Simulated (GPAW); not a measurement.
Input of a GPAW 26.7.0 run:

run.py

```python
import numpy as np
from ase.dft.bandgap import bandgap
from ase.io import write
from ase.spacegroup import crystal
from ase.units import GPa
from gpaw import GPAW, PW
from gpaw.spinorbit import soc_eigenstates

# Hf 1a
# S 2d
atoms = crystal(['Hf', 'S'],
                basis=[[0.0, 0.0, 0.0],
                       [0.3333333333, 0.6666666667, 0.23604795]],
                spacegroup=164, setting=1,  # P-3m1
                cellpar=[3.63966418, 3.63966418, 6.05556247, 90.0, 90.0, 120.0],
                primitive_cell=True)

calc = GPAW(mode=PW(600),
            xc='mBEEF',
            kpts={'size': (6, 6, 3), 'gamma': True},
            occupations={'name': 'fermi-dirac', 'width': 0.05},
            nbands=24,
            convergence={'density': 1e-05, 'energy': 1e-05},
            maxiter=150,
            txt='gpaw.txt')
atoms.calc = calc
energy = atoms.get_potential_energy()
forces = atoms.get_forces()
stress = atoms.get_stress()
calc.write('gs.gpw')
write('result.traj', atoms)
print(f'Energy: {energy:.6f} eV')
print('Forces (eV/A):')
print(forces.round(4))
print('Stress (GPa):', (stress / GPa).round(3))
print('Fermi level:', round(calc.get_fermi_level(), 4), 'eV')
print(f'Gap: {bandgap(calc)[0]:.4f} eV, direct: {bandgap(calc, direct=True)[0]:.4f} eV')

path = atoms.cell.bandpath('GMKGALHA,LM,KH', npoints=80, eps=1e-4)
bs_calc = calc.fixed_density(kpts=path, symmetry='off', nbands=38,
                             convergence={'bands': 'CBM+6.0', 'eigenstates': 1e-6}, txt='bands.txt')
bs = bs_calc.band_structure()
bs.write('bs.json')
print(f'Gap on the path: {bandgap(bs_calc)[0]:.4f} eV')

soc = soc_eigenstates(bs_calc, theta=54.7, phi=45, ignore_xc_potential=True)
np.savetxt('soc_bands.dat', soc.eigenvalues(), fmt='%.4f')
mesh = soc_eigenstates('gs.gpw', theta=54.7, phi=45, ignore_xc_potential=True)
np.savetxt('soc_mesh.dat', mesh.eigenvalues(), fmt='%.4f')
print('Fermi level with spin-orbit coupling:', round(mesh.fermi_level, 4), 'eV')
```

Potentials or basis: GPAW PAW data sets (gpaw-data 1.2.1), pw.

Run with:

```bash
$ OMP_NUM_THREADS=1 python run.py
```

Problem. What does it give for the pressure?

Solution. 0.2 GPa.

Problem. Estimate the band gap along the path.

Solution. 1.60 eV, indirect (least direct gap 2.32 eV).

Problem. Predict the largest force.

Solution. 0.200 eV/Å.

Problem. What does it give for the band gap on the k mesh?

Solution. 1.64 eV, indirect (least direct gap 2.32 eV).

Levels at the corners of the path, in eV from the valence-band top:
```
point  band 20  band 21  band 22  band 23  band 24  band 25  band 26  band 27  band 28  band 29
    Γ    -0.22    -0.02    -0.02     0.00     0.00     2.32     2.32     2.37     2.37     3.19
    M    -2.37    -1.74    -1.74    -1.24    -1.24     1.73     1.73     4.23     4.23     4.54
    K    -2.10    -2.02    -2.02    -1.59    -1.59     3.01     3.01     3.95     3.95     4.25
    Γ    -0.22    -0.02    -0.02     0.00     0.00     2.32     2.32     2.37     2.37     3.19
    A    -1.52    -0.25    -0.25    -0.09    -0.09     2.31     2.31     2.34     2.34     3.46
    L    -2.30    -1.18    -1.18    -0.85    -0.85     1.60     1.60     4.23     4.23     4.56
    H    -1.98    -1.83    -1.83    -1.82    -1.82     3.14     3.14     3.73     3.73     4.00
    A    -1.52    -0.25    -0.25    -0.09    -0.09     2.31     2.31     2.34     2.34     3.46
    L    -2.30    -1.18    -1.18    -0.85    -0.85     1.60     1.60     4.23     4.23     4.56
    M    -2.37    -1.74    -1.74    -1.24    -1.24     1.73     1.73     4.23     4.23     4.54
    K    -2.10    -2.02    -2.02    -1.59    -1.59     3.01     3.01     3.95     3.95     4.25
    H    -1.98    -1.83    -1.83    -1.82    -1.82     3.14     3.14     3.73     3.73     4.00
```

Caveat: spin-orbit coupling was added after a scalar SCF, so levels and gaps hold it while energy, forces, pressure and moments don't; this program's spin-orbit splittings come out too wide for heavy elements; the PAW data sets were made with another functional, which shifts forces and pressure a little.

**The experiment to reproduce.**

From “Stress-Tuned Optical Transitions in Layered 1T-MX2 (M= Hf, Zr, Sn; X= S, Se) Crystals”, 2022, arxiv:2210.12074, for a bulk crystal of HfS2: band gap 1.96 eV (indirect).

A measured gap of HfS2 is 1.96 eV (indirect; quoted in “Stress-Tuned Optical Transitions in Layered 1T-MX2 (M= Hf, Zr, Sn; X= S, Se) Crystals”, 2022, arxiv:2210.12074); the calculated 1.60 eV misses it by -0.36 eV. The value is that of mBEEF, without temperature or zero-point motion. The cell is a database's relaxed one, not the measured one, which moves gaps too.

Time and hardware: the mBEEF band structure behind this (3 atoms in its input) took 1.9 min of wall time on one thread of AMD EPYC 9R45 (Zen 5). The host was shared with other jobs, which can slow a run.
